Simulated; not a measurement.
# WS2 (Tungstenite) (P6_3/mmc): settings compared, part 2 of 2

Earlier steps stand in the parts before.

## (3) Relaxation of cell and atoms, PBE+D3(BJ)

input.yaml reads:

```yaml
crystal:
  lattice:
    - [3.18, 0.0, 0.0]
    - [-1.59, 2.753960784, 0.0]
    - [0.0, 0.0, 12.5]
  atoms:
    - { symbol: W, position: [0.6666666667, 0.3333333333, 0.75] }
    - { symbol: W, position: [0.3333333333, 0.6666666667, 0.25] }
    - { symbol: S, position: [0.6666666667, 0.3333333333, 0.375] }
    - { symbol: S, position: [0.3333333333, 0.6666666667, 0.875] }
    - { symbol: S, position: [0.6666666667, 0.3333333333, 0.125] }
    - { symbol: S, position: [0.3333333333, 0.6666666667, 0.625] }
hamiltonian:
  xc: pbe
  pseudopotentials: { kind: paw }
  dispersion: d3bj
kpoints:
  mp_grid: { grid: [10, 10, 3] }
scf:
  occupations: { method: fermi_dirac, width: 0.05 }
output:
  forces: true
  stress: true
  eigenvalues: true
relax:
  f_tol: 0.01
  max_steps: 40
  cell: { stress_tol: 0.05 }
```

Potentials or basis: built-in PAW.

Command:

```bash
$ dft run input.yaml --threads 2 --pin off --max-ram 5632MiB --backend cpu --events-out ev --progress --plain --runs-dir out
```

Log:

```text
Warning: RAYON_NUM_THREADS=2 ignored (pool sized by the plan → 2); use --threads N
Engine: dft, aarch64-unknown-linux-gnu
Pseudopotentials: kind: paw
Pseudopotential: W, paw, valence charge 14, recommended cutoff 420 eV (normal), W.paw
Pseudopotential: S, paw, valence charge 6, recommended cutoff 420 eV (normal), S.paw
Functional definition: PBE
  parameter kappa = 0.804
  parameter beta = 0.06672455060314922
  exchange = pbe_x(kappa = kappa, mu = beta*pi^2/3)
  correlation = pbe_c(beta = beta)
Crystal: 6 atoms, lattice volume = 109.470 Å³
Basis set: ecut = 420 eV, 2129 PW (Γ), exchange–correlation on 48×48×180 points (8 copies of the dense FFT grid, shifted against one another)
Bands: 32, of which v1, the nominal top of the filled ones, is band 26 counted from 1 (25 counted from 0)
Symmetry: 24 space group operations
Space group: P63/mmc (ITA 194), of the structure as read, at distance tolerance 4.8e-5 Å
k-points: 28 of 300
[... 109 lines left out ...]
  atom   6  S      0.00000000     0.00000000     0.00132127
  max |Σ_I F_I| component: 6.94e-18 eV/Å
--- Stress (GPa, compression-positive) ---
        0.021676      -0.000000       0.000000
       -0.000000       0.021676       0.000000
        0.000000       0.000000      -0.029083
  P = ⅓ Tr σ = 0.0048 GPa (0.048 kbar)
--- Band table (eV; the first three rows and the last of 28) ---
  k-point 0: bands = ["-62.5193", "-62.5193", "-26.8202", "-26.8201", "-26.6378", "-26.6378", "-26.6378", "-26.6378", "-3.6393", "-3.3561", "-2.1314", "-1.6038", "4.3045", "5.5068", "8.0776", "8.5553", "8.5553", "8.5735", "8.5735", "9.7816", "9.7816", "9.8497", "9.8497", "10.6479", "10.7712", "12.0691", "14.3200", "14.3200", "14.3330", "14.3330", "14.3388", "14.3388"]
  k-point 1: bands = ["-62.5193", "-62.5193", "-26.8202", "-26.8201", "-26.6378", "-26.6378", "-26.6378", "-26.6378", "-3.5814", "-3.4432", "-1.9871", "-1.7269", "4.5477", "5.1240", "8.5597", "8.5597", "8.5688", "8.5688", "8.6150", "9.6651", "9.7986", "9.7986", "9.8326", "9.8326", "11.4982", "11.9364", "14.3056", "14.3056", "14.3121", "14.3121", "14.4198", "14.4198"]
  k-point 2: bands = ["-62.5174", "-62.5174", "-26.8137", "-26.8136", "-26.6737", "-26.6737", "-26.6462", "-26.6461", "-3.4697", "-3.1867", "-2.0563", "-1.5508", "4.5079", "5.7082", "7.8414", "8.1181", "8.1538", "8.7151", "8.7442", "9.2019", "9.5167", "9.5932", "9.8328", "10.7780", "10.7918", "11.7166", "14.0777", "14.1763", "14.1960", "14.2978", "14.2996", "14.4411"]
  k-point 27: bands = ["-62.4981", "-62.4981", "-26.9278", "-26.9278", "-26.8504", "-26.8504", "-26.7443", "-26.7443", "-1.0278", "-1.0005", "-0.9185", "-0.8924", "5.5401", "5.6231", "5.7363", "5.7650", "6.9927", "7.0068", "7.2611", "7.3632", "8.0705", "8.2224", "8.9486", "9.1387", "11.1616", "11.2746", "13.5025", "13.5223", "14.3180", "14.8888", "15.2634", "15.3795"]
--- Relaxed structure (5 steps of the walk, 4 accepted, 1 SCFs on fresh bases) ---
  F+E_penalty+E_count = -24385.32034415 eV   max|allowed force component| = 1.321e-3 eV/Å   (the final SCF, on the basis selected at the relaxed cell)
  cell:  # Å, volume = 104.6014 Å³
    - [3.1538121042253717, -6.828123569420903e-34, -1.0989011369536763e-33]
    - [-1.5769060521126859, 2.7312814010220277, 5.402109927404354e-34]
    - [-4.613143626185424e-33, -4.19376693289584e-35, 12.143261709354872]
  atoms:
    - { symbol: W, position: [0.6666666666666666, 0.3333333333333333, 0.7499999999999999] }
    - { symbol: W, position: [0.3333333333333333, 0.6666666666666666, 0.24999999999999997] }
    - { symbol: S, position: [0.6666666666666666, 0.3333333333333333, 0.37969204818743335] }
    - { symbol: S, position: [0.3333333333333333, 0.6666666666666666, 0.8796920481874335] }
    - { symbol: S, position: [0.6666666666666666, 0.3333333333333333, 0.12030795181256644] }
    - { symbol: S, position: [0.3333333333333333, 0.6666666666666666, 0.6203079518125665] }
```

It took 31 s on 2 threads of Arm Neoverse N1, shared host; peak memory 0.42 GiB.

Results:

| Item | Value |
| --- | --- |
| Free energy | -24385.3203 eV |
| Relaxed volume | 17.43 Å³/atom |
| Relaxed cell | a = 3.154 Å, b = 3.154 Å, c = 12.143 Å, α = 90.00°, β = 90.00°, γ = 120.00° |
| Space group after relaxing (to 0.05 Å) | P6_3/mmc (No. 194) |
| Energy gained by relaxing | 5.5 meV/atom |
| Ionic steps | 5 |
| Pressure after relaxing | 0.0 GPa |
| Band gap on the k mesh | 0.96 eV, indirect (least direct gap 2.15 eV) |

The path:
| step | energy change (eV) | largest force (eV/Å) | volume (Å³) |
| --- | --- | --- | --- |
| 1 | 0.0000 | 0.1355 | 109.47 |
| 2 | -0.0322 | 0.0242 | 105.52 |
| 3 | -0.0337 | 0.0233 | 104.43 |
| 4 | -0.0337 | 0.0014 | 104.60 |
| 5 | -0.0330 | 0.0013 | 104.60 |

Final structure:
```
W S
1.0
     3.15381    0.00000    0.00000
    -1.57691    2.73128    0.00000
     0.00000    0.00000   12.14326
W S
2 4
Cartesian
  1.5769 0.9104 9.1074
  0.0000 1.8209 3.0358
  1.5769 0.9104 4.6107
  0.0000 1.8209 10.6823
  1.5769 0.9104 1.4609
  0.0000 1.8209 7.5326
```

Caveat: odd divisions of the mesh miss points on the zone boundary, where band edges often lie, so the gap on the mesh can be too wide; the plane-wave basis is chosen anew once the cell has moved, so the energies of steps on either side of that aren't comparable; spin-orbit coupling is left out, which moves the levels of the heavy elements. A k mesh can miss the band edges.

## (4) Relaxation of cell and atoms, PBE+D3(BJ)-ATM

input.yaml: that of step 3 with these lines changed.

```diff
@@ -15,3 +15,3 @@
   pseudopotentials: { kind: paw }
-  dispersion: d3bj
+  dispersion: d3bjatm
 kpoints:
@@ -24,2 +24,6 @@
   eigenvalues: true
+  write_density: true
+  write_potential: true
+  elf: true
+  volumetric_format: npy
 relax:
```

Command:

```bash
$ dft run input.yaml --threads 2 --pin off --max-ram 5632MiB --backend cpu --events-out ev --progress --plain --runs-dir out
```

It took 37 s on 2 threads of Arm Neoverse N1, shared host; peak memory 0.43 GiB.

It converged, with:

```
Free energy                            : -24385.1437 eV
Relaxed volume                         : 17.64 Å³/atom
Relaxed cell                           : a = 3.159 Å, b = 3.159 Å, c = 12.249 Å, α = 90.00°, β = 90.00°, γ = 120.00°
Space group after relaxing (to 0.05 Å) : P6_3/mmc (No. 194)
Energy gained by relaxing              : 3.2 meV/atom
Ionic steps                            : 5
Pressure after relaxing                : 0.0 GPa
Band gap on the k mesh                 : 1.01 eV, indirect (least direct gap 2.14 eV)
```

The path:
| step | energy change (eV) | largest force (eV/Å) | volume (Å³) |
| --- | --- | --- | --- |
| 1 | 0.0000 | 0.1350 | 109.47 |
| 2 | -0.0187 | 0.0093 | 106.56 |
| 3 | -0.0195 | 0.0125 | 105.76 |
| 4 | -0.0195 | 0.0002 | 105.83 |
| 5 | -0.0189 | 0.0001 | 105.83 |

Final structure:
```
W S
1.0
     3.15865    0.00000    0.00000
    -1.57933    2.73547    0.00000
     0.00000    0.00000   12.24872
W S
2 4
Direct
  0.66667 0.33333 0.75000
  0.33333 0.66667 0.25000
  0.66667 0.33333 0.37853
  0.33333 0.66667 0.87853
  0.66667 0.33333 0.12147
  0.33333 0.66667 0.62147
```

Levels at points of the mesh, in eV from the valence-band top:
```csv
k point,band 24,band 25,band 26,band 27,band 28,band 29
"(0.00, 0.00, 0.00)",-1.46,-1.24,0.00,2.27,2.27,2.28
"(0.00, -0.50, 0.00)",-1.78,-1.74,-1.54,2.28,2.33,2.56
```

Caveat: odd divisions of the mesh miss points on the zone boundary, where band edges often lie, so the gap on the mesh can be too wide; the plane-wave basis is chosen anew once the cell has moved, so the energies of steps on either side of that aren't comparable; spin-orbit coupling is left out, which moves the levels of the heavy elements. A hybrid or GW would open this gap; PBE tends to underestimate it.

## (5) The runs side by side

```tsv
level	gap on the mesh (eV)	pressure (GPa)	relaxed volume (Å³/atom)
PBE	1.78	0.0	21.79
PBE+D3(BJ)	0.96	0.0	17.43
PBE+D3(BJ)-ATM	1.01	0.0	17.64
```

Alike in all rows: task relaxation of cell and atoms; potentials or basis built-in PAW; no spin polarisation; cell relaxed; k mesh 10 × 10 × 3; cutoff (eV) 420; smearing fermi-dirac 0.05 eV.

Caveats: odd divisions of the mesh miss points on the zone boundary, where band edges often lie, so the gap on the mesh can be too wide; the plane-wave basis is chosen anew once the cell has moved, so the energies of steps on either side of that aren't comparable; spin-orbit coupling is left out, which moves the levels of the heavy elements; the volume moved by over 15 % (some runs); this functional lacks dispersion, which binds the layers, so the pressure and a relaxed spacing across them are unreliable, and here the layers came unbound (some runs).

Total energies depend on the potentials used, so only differences within one code and one set of settings carry meaning.
